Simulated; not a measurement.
What holds solid BI3 together

Theory: DFT PBE+D3(BJ), scalar-relativistic, plane waves, PAW.

Settings: cutoff 420 eV, Γ-centred mesh 3×3×4 on the computed 8-atom cell, Gaussian smearing of 0.02 eV; no spin polarisation.

```cif
data_structure
_symmetry_space_group_name_H-M 'P6_3/m'
_symmetry_Int_Tables_number 176
_cell_length_a 6.9713
_cell_length_b 6.9713
_cell_length_c 7.1730
_cell_angle_alpha 90.000
_cell_angle_beta 90.000
_cell_angle_gamma 120.000
_cell_volume 301.90
loop_
_atom_site_label
_atom_site_type_symbol
_atom_site_symmetry_multiplicity
_atom_site_Wyckoff_symbol
_atom_site_fract_x
_atom_site_fract_y
_atom_site_fract_z
_atom_site_occupancy
B1 B 2 c 0.33333 0.66667 0.25000 1
I1 I 6 h 0.03822 0.35331 0.25000 1
```

The relaxed cell holds 2 BI3 at 150.9 Å³ each. Per molecule the crystal lies 0.7400 eV below the molecule frozen in its crystal shape, and that shape lies 0.0000 eV above the relaxed free molecule.

**Question.** Put the lattice energy together, estimate the enthalpy of sublimation and the cohesive energy density, and say what binds the crystal.

**Answer.** E_latt = −0.7400 + 0.0000 = -0.7400 eV = -71.4 kJ/mol: the molecule pays 0.0 % of its binding as strain. For rigid molecules with classical lattice modes the gas has 3 RT of translation and rotation plus RT of pV, the crystal 6 RT in its lattice modes, so ΔH_sub ≈ −E_latt − 2RT = 71.4 − 5.0 = 66.4 kJ/mol at 298 K (a solid that melts lower is measured colder, with a smaller RT term). The cohesive energy density is −E_latt per molar volume, 71.4 kJ/mol / 90.9 cm³/mol = 785 MPa, and its root, 28 MPa^½, is the solid's counterpart of a solubility parameter (the liquid's is smaller). The D3 term adds -0.765 eV between molecules, 103 % of the binding at this geometry: the functional alone binds little or not at all here. The share depends on the functional that the correction is paired with. The Kohn–Sham gap is 3.00 eV in the free molecule, 3.00 eV in the molecule frozen in its crystal shape and 2.55 eV on the crystal's mesh. From the frozen molecule to the crystal it shows a narrowing, by band width and the neighbours' field; the polarisation that lowers true ionisation gaps in solids isn't in these levels.

Quantum lattice modes, thermal expansion and changes of the internal vibrations are left out, each worth up to a few kJ/mol.

Spin-orbit coupling is left out. An odd mesh misses points on the zone edge, so a gap read on it can be too wide.

Cost: 3 runs of about 1.6 core-minutes in all, on Intel Xeon Platinum 8259CL (Skylake/Cascade Lake) (shared hosts).